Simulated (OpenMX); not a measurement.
# AgI (F-43m) in OpenMX: reference runs

Reference runs on AgI: the cell as given and a disturbed copy.

All numbers are computed with OpenMX 3.8.5; they aren't measurements. Logs are shortened: lines on timing, memory, paths and dates and some standing lists are left out, and cuts for length are marked.

## 1. The structure

It takes space group F-43m (No. 216, cubic). The conventional cell has a = 6.473 Å, b = 6.473 Å, c = 6.473 Å, α = 90.00°, β = 90.00°, γ = 90.00°. Around I (site symmetry -43m) lie 4 Ag at 2.80 Å. Around Ag (site symmetry -43m) lie 4 I at 2.80 Å.

Measurements of this composition are mostly on another form, of space group No. 229.

## 2. Single point, PBE

The input, AgI.dat:

```
System.CurrrentDirectory             ./
System.Name                          AgI
DATA.PATH                            ./DFT_DATA13
level.of.stdout                      1
level.of.fileout                     1
Species.Number                       2
<Definition.of.Atomic.Species
  I   I7.0-s3p2d2f1          I_PBE13
  Ag  Ag7.0-s3p2d2           Ag_PBE13
Definition.of.Atomic.Species>

Atoms.Number                         2
Atoms.SpeciesAndCoordinates.Unit     FRAC
<Atoms.SpeciesAndCoordinates
    1  I     0.7500000000    0.7500000000    0.7500000000   3.500  3.500
    2  Ag    0.0000000000    0.0000000000    0.0000000000   8.500  8.500
Atoms.SpeciesAndCoordinates>

Atoms.UnitVectors.Unit               Ang
<Atoms.UnitVectors
     0.0000000000    3.2365000000    3.2365000000
     3.2365000000    0.0000000000    3.2365000000
     3.2365000000    3.2365000000    0.0000000000
Atoms.UnitVectors>

scf.XcType                           GGA-PBE
scf.SpinPolarization                 off
scf.ElectronicTemperature            580.226
scf.energycutoff                     400.0
scf.maxIter                          100
scf.EigenvalueSolver                 band
scf.Kgrid                            7 7 7
scf.Mixing.Type                      rmm-diisk
scf.Init.Mixing.Weight               0.05
scf.Min.Mixing.Weight                0.001
scf.Max.Mixing.Weight                0.3
scf.Mixing.History                   25
scf.Mixing.StartPulay                8
scf.criterion                        1.0e-8
scf.stress.tensor                    on
MD.Type                              nomd
```

Potentials or basis: OpenMX 2013 PBE set, I7.0-s3p2d2f1, Ag7.0-s3p2d2, grid cutoff 400 Ry.

Command:

```bash
openmx AgI.dat -nt 1 > AgI.std
```

AgI.out:

```text
Required cutoff energy (Ryd) for 3D-grids = 400.0000
      Used cutoff energy (Ryd) for 3D-grids = 400.7164, 400.7164, 400.7164
  Num. of grids of a-, b-, and c-axes = 45, 45, 45

  Num.Grid1.    45
  Num.Grid2.    45
  Num.Grid3.    45

  Cell_Volume =    457.565568919837 (Bohr^3)
  GridVol     =      0.005021295681 (Bohr^3)
  Cell vectors (bohr) of the grid cell (gtv)
    gtv_a =  0.000000000000,  0.135913292490,  0.135913292490
    gtv_b =  0.135913292490,  0.000000000000,  0.135913292490
    gtv_c =  0.135913292490,  0.135913292490,  0.000000000000
    |gtv_a| =  0.192210421546
    |gtv_b| =  0.192210421546
    |gtv_c| =  0.192210421546

***********************************************************

***********************************************************
                  SCF history at MD= 1
***********************************************************

   SCF=   1  NormRD=  1.000000000000  Uele= -18.523785323444
   SCF=   2  NormRD=  0.320615787591  Uele= -18.572704880628
   SCF=   3  NormRD=  0.287526775338  Uele= -18.615307725198
   SCF=   4  NormRD=  0.165907932803  Uele= -18.804258295696
   SCF=   5  NormRD=  0.116835812975  Uele= -18.870199200646
   SCF=   6  NormRD=  0.083576682284  Uele= -18.892254529630
   SCF=   7  NormRD=  0.059093546131  Uele= -18.901066535885
   SCF=   8  NormRD=  0.041500228499  Uele= -18.905439249283
   SCF=   9  NormRD=  0.001904971251  Uele= -18.912144262330
   SCF=  10  NormRD=  0.000477130207  Uele= -18.914152936214
   SCF=  11  NormRD=  0.000119702105  Uele= -18.913529043139
   SCF=  12  NormRD=  0.000010576030  Uele= -18.913647706574
   SCF=  13  NormRD=  0.000000568980  Uele= -18.913640940044
   SCF=  14  NormRD=  0.000000038207  Uele= -18.913640560283
   SCF=  15  NormRD=  0.000000014281  Uele= -18.913640573789
   SCF=  16  NormRD=  0.000000000461  Uele= -18.913640577453

***********************************************************
        Total energy (Hartree) at MD = 1
***********************************************************

  Uele.        -18.913640577453

  Ukin.         53.398503689221
  UH0.        -763.218751998812
  UH1.           0.002205177603
  Una.         -42.290336939983
  Unl.         -10.050646659854
  Uxc0.        -10.236806805913
  Uxc1.        -10.236806805913
  Ucore.       655.152621557921
  Uhub.          0.000000000000
  Ucs.           0.000000000000
  Uzs.           0.000000000000
  Uzo.           0.000000000000
  Uef.           0.000000000000
  UvdW           0.000000000000
  Utot.       -127.480018785730

  Note:

  Utot = Ukin+UH0+UH1+Una+Unl+Uxc0+Uxc1+Ucore+Uhub+Ucs+Uzs+Uzo+Uef+UvdW

  Uene:   band energy
  Ukin:   kinetic energy
  UH0:    electric part of screened Coulomb energy
  UH1:    difference electron-electron Coulomb energy
  Una:    neutral atom potential energy
  Unl:    non-local potential energy
  Uxc0:   exchange-correlation energy for alpha spin
  Uxc1:   exchange-correlation energy for beta spin
  Ucore:  core-core Coulomb energy
  Uhub:   LDA+U energy
  Ucs:    constraint energy for spin orientation
  Uzs:    Zeeman term for spin magnetic moment
  Uzo:    Zeeman term for orbital magnetic moment
  Uef:    electric energy by electric field
  UvdW:   semi-empirical vdW energy

  (see also PRB 72, 045121(2005) for the energy contributions)

  Chemical potential (Hartree)      -0.154273509979

***********************************************************
           Eigenvalues (Hartree) of SCF KS-eq.
***********************************************************

   Chemical Potential (Hatree) =  -0.15427350997925
   Number of States            =  24.00000000000007
   Eigenvalues
              Up-spin           Down-spin

   kloop=0
   k1=  -0.42857 k2=  -0.42857 k3=  -0.42857

    1   -2.16720497958157  -2.16720497958157
    2   -2.16718924304392  -2.16718924304392
    3   -2.16718923763682  -2.16718923763682
    4   -0.64283406337485  -0.64283406337485
    5   -0.33831667024777  -0.33831667024777
    6   -0.33332244332892  -0.33332244332892
    7   -0.33332243239795  -0.33332243239795
    8   -0.29488399088853  -0.29488399088853
    9   -0.29488396679015  -0.29488396679015
   10   -0.28561459617126  -0.28561459617126
   11   -0.20740017569178  -0.20740017569178
   12   -0.20740005201027  -0.20740005201027
   13   -0.07980779039926  -0.07980779039926
   14    0.04901413443499   0.04901413443499
   15    0.04901423371059   0.04901423371059
   16    0.09610173964204   0.09610173964204
   17    0.22427878157696   0.22427878157696
   18    0.22427988704029   0.22427988704029
   [... 27 higher levels ...]

   kloop=1
   k1=  -0.42857 k2=  -0.42857 k3=  -0.28571

    1   -2.16722189432090  -2.16722189432090
    2   -2.16718396982432  -2.16718396982432
    3   -2.16717434064776  -2.16717434064776
    4   -0.64275210984268  -0.64275210984268
    5   -0.34058284934789  -0.34058284934789
    6   -0.33210679918588  -0.33210679918588
    7   -0.33147405361081  -0.33147405361081
    8   -0.29618926075015  -0.29618926075015
    9   -0.29425739047717  -0.29425739047717
   10   -0.27719121826071  -0.27719121826071
   11   -0.21804307740494  -0.21804307740494
   12   -0.21615453101284  -0.21615453101284
   13   -0.05743661381401  -0.05743661381401
   14    0.02927276242374   0.02927276242374
   15    0.06951555863572   0.06951555863572
   16    0.06966667846701   0.06966667846701
   17    0.18309067485253   0.18309067485253
   18    0.23544580425438   0.23544580425438
   [... 27 higher levels ...]

   [... 169 further k-points ...]

   kloop=171
   k1=   0.00000 k2=  -0.00000 k3=   0.00000

    1   -2.16731364567311  -2.16731364567311
    2   -2.16724695734352  -2.16724695734352
    3   -2.16724695203671  -2.16724695203671
    4   -0.65333792177996  -0.65333792177996
    5   -0.33980506020190  -0.33980506020190
    6   -0.33933521524731  -0.33933521524731
    7   -0.33933520686074  -0.33933520686074
    8   -0.29625002277684  -0.29625002277684
    9   -0.29625001327586  -0.29625001327586
   10   -0.18169628319152  -0.18169628319152
   11   -0.18147922035508  -0.18147922035508
   12   -0.18147921470668  -0.18147921470668
   13   -0.12954951912142  -0.12954951912142
   14    0.02878091225865   0.02878091225865
   15    0.02878092189750   0.02878092189750
   16    0.02891387966378   0.02891387966378
   17    0.19240113125351   0.19240113125351
   18    0.19240113236735   0.19240113236735
   [... 27 higher levels ...]

***********************************************************
                   Mulliken populations
***********************************************************

  Total spin moment (muB)   0.000000000

                    Up spin      Down spin     Sum           Diff
      1    I      3.593586075  3.593586075   7.187172150   0.000000000
      2   Ag      8.406413925  8.406413925  16.812827850   0.000000000

 Sum of MulP: up   =    12.00000 down          =    12.00000
              total=    24.00000 ideal(neutral)=    24.00000

  Decomposed Mulliken populations

    1    I          Up spin      Down spin     Sum           Diff
            multiple
  s           0    0.963895902  0.963895902   1.927791804   0.000000000
   sum over m      0.963895902  0.963895902   1.927791804   0.000000000
  s           1    0.006650856  0.006650856   0.013301713   0.000000000
   sum over m      0.006650856  0.006650856   0.013301713   0.000000000
  s           2   -0.000460934 -0.000460934  -0.000921867   0.000000000
   sum over m     -0.000460934 -0.000460934  -0.000921867   0.000000000
   sum over m+mul  0.970085825  0.970085825   1.940171649   0.000000000
  px          0    0.841218859  0.841218859   1.682437718   0.000000000
  py          0    0.841219074  0.841219074   1.682438149   0.000000000
  pz          0    0.841219085  0.841219085   1.682438170   0.000000000
   sum over m      2.523657018  2.523657018   5.047314036   0.000000000
  px          1   -0.001742757 -0.001742757  -0.003485513   0.000000000
  py          1   -0.001742732 -0.001742732  -0.003485463   0.000000000
  pz          1   -0.001742732 -0.001742732  -0.003485464   0.000000000
   sum over m     -0.005228220 -0.005228220  -0.010456441   0.000000000
   sum over m+mul  2.518428798  2.518428798   5.036857595   0.000000000
  d3z^2-r^2   0    0.019920328  0.019920328   0.039840655   0.000000000
  dx^2-y^2    0    0.019920361  0.019920361   0.039840722   0.000000000
  dxy         0    0.017041131  0.017041131   0.034082263   0.000000000
  dxz         0    0.017041133  0.017041133   0.034082265   0.000000000
  dyz         0    0.017041163  0.017041163   0.034082327   0.000000000
   sum over m      0.090964116  0.090964116   0.181928232   0.000000000
  d3z^2-r^2   1    0.001078349  0.001078349   0.002156698   0.000000000
  dx^2-y^2    1    0.001078353  0.001078353   0.002156706   0.000000000
  dxy         1    0.001635982  0.001635982   0.003271964   0.000000000
  dxz         1    0.001635982  0.001635982   0.003271964   0.000000000
  dyz         1    0.001635971  0.001635971   0.003271942   0.000000000
   sum over m      0.007064637  0.007064637   0.014129273   0.000000000
   sum over m+mul  0.098028753  0.098028753   0.196057506   0.000000000
  f5z^2-3r^2  0    0.000724166  0.000724166   0.001448332   0.000000000
  f5xz^2-xr^2 0    0.001024444  0.001024444   0.002048888   0.000000000
  f5yz^2-yr^2 0    0.001024444  0.001024444   0.002048887   0.000000000
  fzx^2-zy^2  0    0.001204608  0.001204608   0.002409217   0.000000000
  fxyz        0    0.001256375  0.001256375   0.002512749   0.000000000
  fx^3-3*xy^2 0    0.000904332  0.000904332   0.001808665   0.000000000
  f3yx^2-y^3  0    0.000904331  0.000904331   0.001808662   0.000000000
   sum over m      0.007042700  0.007042700   0.014085400   0.000000000
   sum over m+mul  0.007042700  0.007042700   0.014085400   0.000000000

    2   Ag          Up spin      Down spin     Sum           Diff
            multiple
  s           0    0.251964480  0.251964480   0.503928960   0.000000000
   sum over m      0.251964480  0.251964480   0.503928960   0.000000000
  s           1   -0.000635367 -0.000635367  -0.001270733   0.000000000
   sum over m     -0.000635367 -0.000635367  -0.001270733   0.000000000
  s           2   -0.002494554 -0.002494554  -0.004989108   0.000000000
   sum over m     -0.002494554 -0.002494554  -0.004989108   0.000000000
   sum over m+mul  0.248834560  0.248834560   0.497669119   0.000000000
  px          0    1.000105537  1.000105537   2.000211073   0.000000000
  py          0    1.000105537  1.000105537   2.000211073   0.000000000
  pz          0    1.000105536  1.000105536   2.000211071   0.000000000
   sum over m      3.000316609  3.000316609   6.000633218   0.000000000
  px          1    0.067681466  0.067681466   0.135362932   0.000000000
  py          1    0.067681544  0.067681544   0.135363088   0.000000000
  pz          1    0.067681554  0.067681554   0.135363109   0.000000000
   sum over m      0.203044564  0.203044564   0.406089128   0.000000000
   sum over m+mul  3.203361173  3.203361173   6.406722346   0.000000000
  d3z^2-r^2   0    0.985983245  0.985983245   1.971966489   0.000000000
  dx^2-y^2    0    0.985983233  0.985983233   1.971966467   0.000000000
  dxy         0    0.980291142  0.980291142   1.960582283   0.000000000
  dxz         0    0.980291140  0.980291140   1.960582281   0.000000000
  dyz         0    0.980291124  0.980291124   1.960582247   0.000000000
   sum over m      4.912839884  4.912839884   9.825679768   0.000000000
  d3z^2-r^2   1    0.005140492  0.005140492   0.010280985   0.000000000
  dx^2-y^2    1    0.005140461  0.005140461   0.010280922   0.000000000
  dxy         1    0.010365786  0.010365786   0.020731572   0.000000000
  dxz         1    0.010365785  0.010365785   0.020731571   0.000000000
  dyz         1    0.010365784  0.010365784   0.020731568   0.000000000
   sum over m      0.041378309  0.041378309   0.082756617   0.000000000
   sum over m+mul  4.954218192  4.954218192   9.908436385   0.000000000

***********************************************************
       xyz-coordinates (Ang) and forces (Hartree/Bohr)
***********************************************************

<coordinates.forces
  2
    1     I     4.85475   4.85475   4.85475  -0.000196459681 -0.000196365085 -0.000196409603
    2    Ag     0.00000   0.00000   0.00000   0.000196389657  0.000196295127  0.000196339615
coordinates.forces>

***********************************************************
       Fractional coordinates of the final structure
***********************************************************

     1      I     0.75000000000000   0.75000000000000   0.75000000000000
     2     Ag     0.00000000000000   0.00000000000000   0.00000000000000
```

Wall time 46 s (1 thread of Arm Neoverse V2, shared host); peak memory 0.76 GiB.

What came out:

- Free energy: -3468.9080 eV
- Pressure: 2.8 GPa
- Band gap on the k mesh: 1.41 eV, direct
- Mulliken charges: I -0.19; Ag +0.19 e

Caveat: Mulliken charges move with the basis; spin-orbit coupling is left out, which moves the levels of the heavy elements; the basis of atomic orbitals isn't converged, which shifts pressures, moduli and gaps.

## 3. Single point, PBE (atoms moved at random, drawn with an rms of 0.05 Å)

Edit AgI.dat of step 2 so:

```diff
@@ -4,3 +4,3 @@
 level.of.stdout                      1
-level.of.fileout                     1
+level.of.fileout                     0
 Species.Number                       2
@@ -14,4 +14,4 @@
 <Atoms.SpeciesAndCoordinates
-    1  I     0.7500000000    0.7500000000    0.7500000000   3.500  3.500
-    2  Ag    0.0000000000    0.0000000000    0.0000000000   8.500  8.500
+    1  I     0.7500720000    0.7530630000    0.7466830000   3.500  3.500
+    2  Ag    0.0002430000   -0.0054090000   -0.0088870000   8.500  8.500
 Atoms.SpeciesAndCoordinates>
```

Potentials or basis: OpenMX 2013 PBE set, I7.0-s3p2d2f1, Ag7.0-s3p2d2, grid cutoff 400 Ry.

Command:

```bash
openmx AgI.dat -nt 1 > AgI.std
```

AgI.out:

```text
Required cutoff energy (Ryd) for 3D-grids = 400.0000
      Used cutoff energy (Ryd) for 3D-grids = 400.7164, 400.7164, 400.7164
  Num. of grids of a-, b-, and c-axes = 45, 45, 45

  Num.Grid1.    45
  Num.Grid2.    45
  Num.Grid3.    45

  Cell_Volume =    457.565568919837 (Bohr^3)
  GridVol     =      0.005021295681 (Bohr^3)
  Cell vectors (bohr) of the grid cell (gtv)
    gtv_a =  0.000000000000,  0.135913292490,  0.135913292490
    gtv_b =  0.135913292490,  0.000000000000,  0.135913292490
    gtv_c =  0.135913292490,  0.135913292490,  0.000000000000
    |gtv_a| =  0.192210421546
    |gtv_b| =  0.192210421546
    |gtv_c| =  0.192210421546

***********************************************************

***********************************************************
                  SCF history at MD= 1
***********************************************************

   SCF=   1  NormRD=  1.000000000000  Uele= -18.524773827855
   SCF=   2  NormRD=  0.322169455044  Uele= -18.573932923571
   SCF=   3  NormRD=  0.288816818776  Uele= -18.616789298136
   SCF=   4  NormRD=  0.166520762598  Uele= -18.806259395395
[... 193 lines left out ...]

    2   Ag          Up spin      Down spin     Sum           Diff
            multiple
  s           0    0.252066665  0.252066665   0.504133331   0.000000000
   sum over m      0.252066665  0.252066665   0.504133331   0.000000000
  s           1   -0.000608170 -0.000608170  -0.001216340   0.000000000
   sum over m     -0.000608170 -0.000608170  -0.001216340   0.000000000
  s           2   -0.002496320 -0.002496320  -0.004992641   0.000000000
   sum over m     -0.002496320 -0.002496320  -0.004992641   0.000000000
   sum over m+mul  0.248962175  0.248962175   0.497924349   0.000000000
  px          0    1.000100072  1.000100072   2.000200144   0.000000000
  py          0    1.000102183  1.000102183   2.000204367   0.000000000
  pz          0    1.000101741  1.000101741   2.000203481   0.000000000
   sum over m      3.000303996  3.000303996   6.000607992   0.000000000
  px          1    0.067602692  0.067602692   0.135205385   0.000000000
  py          1    0.067738390  0.067738390   0.135476779   0.000000000
  pz          1    0.067705981  0.067705981   0.135411963   0.000000000
   sum over m      0.203047063  0.203047063   0.406094127   0.000000000
   sum over m+mul  3.203351059  3.203351059   6.406702118   0.000000000
  d3z^2-r^2   0    0.985969435  0.985969435   1.971938871   0.000000000
  dx^2-y^2    0    0.985971513  0.985971513   1.971943026   0.000000000
  dxy         0    0.980235855  0.980235855   1.960471711   0.000000000
  dxz         0    0.980252456  0.980252456   1.960504912   0.000000000
  dyz         0    0.980184396  0.980184396   1.960368793   0.000000000
   sum over m      4.912613656  4.912613656   9.825227312   0.000000000
  d3z^2-r^2   1    0.005165850  0.005165850   0.010331700   0.000000000
  dx^2-y^2    1    0.005163313  0.005163313   0.010326625   0.000000000
  dxy         1    0.010349247  0.010349247   0.020698494   0.000000000
  dxz         1    0.010352934  0.010352934   0.020705868   0.000000000
  dyz         1    0.010338310  0.010338310   0.020676620   0.000000000
   sum over m      0.041369654  0.041369654   0.082739308   0.000000000
   sum over m+mul  4.953983310  4.953983310   9.907966620   0.000000000

***********************************************************
       xyz-coordinates (Ang) and forces (Hartree/Bohr)
***********************************************************

<coordinates.forces
  2
    1     I     4.85393   4.84425   4.86490  -0.002984358005 -0.001521492761 -0.001984984715
    2    Ag     6.42673   3.20852   3.21978   0.003098991782  0.001748328688  0.001836646198
coordinates.forces>

***********************************************************
       Fractional coordinates of the final structure
***********************************************************

     1      I     0.75007200000000   0.75306300000000   0.74668300000000
     2     Ag     0.00024300000000   0.99459100000000   0.99111300000000
```

AgI.std:

```text
*******************************************************
 Welcome to OpenMX   Ver. 3.8.5
 Copyright (C), 2002-2014, T. Ozaki
 OpenMX comes with ABSOLUTELY NO WARRANTY.
 This is free software, and you are welcome to
 redistribute it under the constitution of the GNU-GPL.
*******************************************************
[... 218 lines left out ...]
  Uzs   =       0.000000000000
  Uzo   =       0.000000000000
  Uef   =       0.000000000000
  UvdW  =       0.000000000000
  Utot  =    -127.479812689094

*******************************************************
             MD or geometry opt. at MD = 1
*******************************************************

outputting data on grids to files...

The calculation was normally finished.
```

Wall time 44 s (1 thread of Arm Neoverse V2, shared host); peak memory 0.71 GiB.

Results:

```yaml
Free_energy: -3468.9024 eV
Pressure: 2.9 GPa
Largest_force: 0.206 eV/Å
Band_gap_on_the_k_mesh: 1.40 eV, direct
Mulliken_charges: I -0.19; Ag +0.19 e
```

Forces in eV/Å, atoms in the order of the input:
```
I   -0.153 -0.078 -0.102
Ag   0.159  0.090  0.094
```

Caveat: Mulliken charges move with the basis; spin-orbit coupling is left out, which moves the levels of the heavy elements; the basis of atomic orbitals isn't converged, which shifts pressures, moduli and gaps.
